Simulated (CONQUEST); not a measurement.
HfS2:

```
Hf S
1.0
     3.63966    0.00000    0.00000
     0.00000    6.05556    0.00000
     0.00000    0.00000    6.30408
Hf S
2 4
Direct
  0.00000 0.00000 0.00000
  0.50000 0.00000 0.50000
  0.00000 0.23605 0.66667
  0.50000 0.23605 0.16667
  0.00000 0.76395 0.33333
  0.50000 0.76395 0.83333
```

The cell is a database's computed one.

| Property | Result |
| --- | --- |
| Program | CONQUEST 1.3 |
| Task | single point |
| Functional | PBE |
| Potentials or basis | PseudoDojo NC PBE, SZP, grid cutoff 120 Ha |
| k mesh | 7 × 5 × 4 |
| Occupations | fermi-dirac, width 0.05 eV |
| Spin | no spin polarisation |

On this cell: pressure 2.4 GPa; largest force 0.600 eV/Å; band gap on the k mesh 1.06 eV.

The same run follows on a disturbed copy (atoms moved at random, drawn with an rms of 0.05 Å):

```xyz
6
Lattice="3.6397 0.0000 0.0000 0.0000 6.0556 0.0000 0.0000 0.0000 6.3041" Properties=species:S:1:pos:R:3 pbc="T T T"
Hf    1.7275    0.0450    3.1495
Hf    3.5473    0.0450    6.3016
S     1.7590    1.4418    1.0423
S     3.5788    1.4418    4.1944
S     1.8114    4.5768    5.2114
S     3.6312    4.5768    2.0594
```

Q: What changes?

A: The energy moves by +6.5 meV/atom; pressure 1.0 GPa; largest force 1.045 eV/Å; band gap on the k mesh 1.00 eV.

Forces in eV/Å, atoms in the order of the input:
```
Hf   0.164 -1.032 -0.045
Hf   0.164 -1.032 -0.045
S    0.046  0.778 -0.072
S    0.046  0.778 -0.072
S   -0.209  0.254  0.118
S   -0.209  0.254  0.118
```

Stress tensor (GPa, compression positive):
```
 0.58  0.79  0.01
 0.79  1.70 -0.59
 0.01 -0.59  0.61
```

Caveats: the atomic basis is small; spin-orbit coupling is left out, which moves the levels of the heavy elements; an odd mesh through Γ misses points on the zone boundary, where band edges often lie; the basis of atomic orbitals isn't converged, which shifts pressures, moduli and gaps; this functional lacks dispersion, which binds the layers, so the pressure and a relaxed spacing across them are unreliable (some runs); the box holds several primitive cells, so bands are folded and the points are those of the box's own zone (some runs).

Cost: of two timed runs behind this (PBE single point), the shorter took 34 s of wall time and the longer 36 s, on one thread of AMD EPYC 9R14 (Zen 4). Launch command: `Conquest`. The hosts were shared, so the times are rough.
